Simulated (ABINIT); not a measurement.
The system is Li2O.

```
CELL_PARAMETERS angstrom
0.00000 2.32685 2.32685
2.32685 0.00000 2.32685
2.32685 2.32685 0.00000
ATOMIC_POSITIONS crystal
O 0.00000 0.00000 0.00000
Li 0.25000 0.25000 0.25000
Li 0.75000 0.75000 0.75000
```

The cell comes from a database or a generator and needn't be the stable form of this composition.

Base run:

```yaml
Program: ABINIT 10.8.3 (patched build)
Functional: PBE
Potentials_or_basis: SPMS NC PBE v1.0
Cutoff: 1088 eV
k_mesh: 10 × 10 × 10
Occupations: fermi-dirac, width 0.05 eV
Spin: no spin polarisation
```

Its results: band gap on the k mesh 4.96 eV, indirect (least direct gap 5.12 eV); pressure -1.2 GPa.

Q: The run is repeated on the same cell with these changes: potentials or basis from SPMS NC PBE v1.0 to PseudoDojo NC SR PBE v0.5 stringent; cutoff from 1088 eV to 1306 eV. What comes out?

A: Band gap on the k mesh 4.96 eV, indirect (least direct gap 5.11 eV); pressure -1.7 GPa.

A k mesh can miss the band edges.

Run times: of two timed runs behind this (PBE single point; inputs of 3 atoms), the shorter took 22 s of wall time and the longer 31 s, on one thread of Arm Neoverse V2. Launch command: `abinit run.abi > log 2>&1`. The hosts were shared with other jobs, which can slow a run.
